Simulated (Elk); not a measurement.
An Elk run on DyCd with settings drawn from a wide range, so not all are converged; totals and levels move with the basis, and no second program has checked them. Level of theory: DFT, Wu-Cohen GGA, all-electron APW+lo, Dirac cores, scalar-relativistic bands (Elk 11.2.3 with local patches). Elk's input is in atomic units.

Command: `OMP_NUM_THREADS=1 elk`

```
tasks
  0
  110
  115
  15
  10

xctype
  26

rgkmax
  7.5

gmaxvr
  14

lmaxapw
  9

lmaxo
  8

lmaxi
  4

nrmtscf
  2.5

nempty
  4

epspot
  1e-06

epsengy
  0.0001

maxscl
  60

swidth
  0.001

stype
  0

lradstp
  4

mixtype
  3

hmaxvr
  4

nxlo
  1

reducebf
  0.5

spinpol
  .true.

tforce
  .false.

sppath
  './'

avec
  6.98816851464 0.00000000000 0.00000000000
  0.00000000000 6.98816851464 0.00000000000
  0.00000000000 0.00000000000 6.98816851464

atoms
  2
  'Dy.in'
  1
  0.500000000000 0.500000000000 0.500000000000   0.000 0.000 -1.000
  'Cd.in'
  1
  0.000000000000 0.000000000000 0.000000000000   0.000 0.000 0.000

ngridk
  6 6 6

wplot
  120 100 1
  -0.55 0.3
```

Muffin-tin radii in the species files: Cd 2.47, Dy 2.66 bohr.

Structure from Materials Project entry mp-770 (possibly hypothetical), not relaxed further. The listed cell was then made from it by scaling, straining or moving an atom.

Question: What does the run give?

Answer: It refused before any iteration.
```
Error(init0): requested spin-polarised run with spin-unpolarised
 exchange-correlation functional
```

Cost: the Elk run behind this (2 atoms in its input) lasted 0.03 s of wall time on one thread (processor not recorded).
